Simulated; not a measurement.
# NbC: the cost of one run

Method: DFT PBE, scalar-relativistic.

## Step 1: The system as given

It takes space group Fm-3m (No. 225, cubic). Conventional cell: a = 4.400 Å, b = 4.400 Å, c = 4.400 Å, α = 90.00°, β = 90.00°, γ = 90.00°. Nb (site symmetry m-3m) is surrounded by 6 C at 2.20 Å. Around C (site symmetry m-3m) lie 6 Nb at 2.20 Å.

As a file:

```cif
data_structure
_symmetry_space_group_name_H-M 'P 1'
_symmetry_Int_Tables_number 1
_cell_length_a 3.1113
_cell_length_b 3.1113
_cell_length_c 3.1113
_cell_angle_alpha 60.000
_cell_angle_beta 60.000
_cell_angle_gamma 60.000
_cell_volume 21.30
loop_
_atom_site_label
_atom_site_type_symbol
_atom_site_fract_x
_atom_site_fract_y
_atom_site_fract_z
_atom_site_occupancy
Nb1 Nb 0.00000 0.00000 0.00000 1
C1 C 0.50000 0.50000 0.50000 1
```

Atoms are numbered in the order of the input: Nb1, C2.

## Step 2: After the deformation

Space group Fm-3m before, I4/mmm after.

## Step 3: Full-potential LAPW

File input.yaml:

```yaml
crystal:
  lattice:
    - [0.0, 2.156, 2.2]
    - [2.156, 0.0, 2.2]
    - [2.156, 2.156, 0.0]
  atoms:
    - { symbol: Nb, position: [0.0, 0.0, 0.0] }
    - { symbol: C, position: [0.5, 0.5, 0.5] }
kpoints:
  mp_grid: { grid: [14, 14, 14] }
  band_path:
    path:
      - [0.0, 0.0, 0.0]
      - [0.0, 0.5, 0.5]
      - [0.25, 0.75, 0.5]
      - [0.0, 0.5, 0.0]
      - [0.0, 0.0, 0.0]
      - [0.5, 0.5, 0.0]
      - [0.37005, 0.62995, 0.0]
      - [-0.37005, 0.37005, 0.0]
      - [0.0, 0.0, 0.0]
    npoints: 5
scf:
  occupations: { method: fermi_dirac, width: 0.08 }
hamiltonian:
  xc: pbe
  pseudopotentials: { kind: all_electron, lapw: { basis_error: 0.00025 } }
output:
  forces: true
  stress: true
  eigenvalues: true
```

Launch:

```console
dft run input.yaml --threads 1 --pin off --max-ram 3072MiB --backend cpu --events-out ev --progress --plain --runs-dir out
```

**Question.** How long does this run take on 1 thread of Intel Xeon Platinum 8375C at 2.90GHz (Ice Lake), shared host, and how much memory does it need?

About 59 s, with a peak of 0.89 GiB.
